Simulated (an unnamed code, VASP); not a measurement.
# MgZnO2: VASP beside the unnamed code

```xyz
4
Lattice="3.2988 0.0000 0.0000 -1.6494 2.8569 0.0000 0.0000 0.0000 5.2034" Properties=species:S:1:pos:R:3 pbc="T T T"
Mg    0.0000    1.9046    2.5852
Zn    1.6494    0.9523    0.0195
O     0.0000    1.9046    4.5914
O     1.6494    0.9523    2.0243
```

The cell comes from a database or a generator and needn't be the stable form of this composition.

Alike in both runs: functional PBE; k mesh 9 × 9 × 6; occupations gaussian, width 0.02 eV; no spin polarisation.

The unnamed code relaxed the structure, and its values are those at the end. VASP's run is a single point on that final structure, the one shown.

|  | VASP | unnamed code |
| --- | --- | --- |
| version | VASP 6.6.1 | unnamed code |
| potentials or method | VASP PAW PBE potentials, release 64 (Mg, Zn, O) | scalar-relativistic, plane waves, PAW |
| plane-wave cutoff (eV) | 520 | 420 |
| valence electrons in the cell | 26 | 34 |

The unnamed code gave:

* gap on the k mesh at the Fermi level (eV): 1.73
* least direct gap on the mesh (eV): 1.73
* pressure (GPa): 0.0
* rms of the force components (eV/Å): 0.001

Problem. Which values does VASP return?

Solution. gap on the k mesh at the Fermi level (eV): 1.72; least direct gap on the mesh (eV): 1.72; pressure (GPa): 0.2; rms of the force components (eV/Å): 0.026.

With one functional, cell and mesh, what is left measures potentials, basis and numerics. The two sets of potentials don't hold the same shells in valence.

Caveats: an odd mesh through Γ misses points on the zone boundary, where band edges often lie. A hybrid or GW would open this gap; PBE tends to underestimate it.
